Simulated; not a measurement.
## InGaP$_{2}$ (R3m), generalised stacking fault

Method: DFT PBEsol, scalar-relativistic, plane waves, PAW. Cutoff 420 eV, Γ-centred 4×7×3 k-points, Gaussian smearing of 0.05 eV. No spin polarisation. Energies are free energies at this smearing, counted from the undisturbed cell; pressure is positive in compression.

Zero of the scan (relaxed at this level; it needn't be the usual structure):

```
In Ga P
1.0
     0.00000    2.30882   -6.56187
    -3.99900    0.00000    0.00000
    -1.99950   10.38971    0.00000
In Ga P
3 3 6
Direct
  0.49786 0.83310 0.12381
  0.49786 0.16643 0.45714
  0.49786 0.49976 0.79048
  0.99981 0.99998 0.79004
  0.99981 0.33331 0.12338
  0.99981 0.66665 0.45671
  0.64191 0.96021 0.86958
  0.64191 0.29355 0.20291
  0.64191 0.62688 0.53624
  0.11042 0.79005 0.20991
  0.11042 0.12338 0.54324
  0.11042 0.45671 0.87657
```

The cut lies on the cell's a–b face, a (1 0 -2) plane (indices in the standard cell, whose axes needn't be the Cartesian ones shown) of area 27.82 Å², between layers 2.42 Å apart. Vector c is tilted by f times 1·a − 1·b (length 8.024 Å) with the atoms' Cartesian places fixed: one unrelaxed fault a cell.

| f | γ (mJ/m²) |
| --- | --- |
| 0.0000 | 0 |
| 0.1000 | 277 |
| 0.2000 | 968 |
| 0.3000 | 999 |
| 0.4000 | 327 |
| 0.5000 | 29 |
| 0.6000 | 263 |
| 0.7000 | 960 |
| 0.8000 | 999 |
| 0.9000 | 290 |

(1) Predict the gap on the mesh (eV) at each point.

Results:

(1)
| f | gap on the mesh (eV) |
| --- | --- |
| 0.0000 | 0.66 |
| 0.1000 | 0.44 |
| 0.2000 | 0.06 |
| 0.3000 | 0.10 |
| 0.4000 | 0.50 |
| 0.5000 | 0.90 |
| 0.6000 | 0.63 |
| 0.7000 | 0.16 |
| 0.8000 | 0.04 |
| 0.9000 | 0.36 |

Cost: 10 runs of about 16 core-minutes in all, on Arm Neoverse V1 (shared hosts).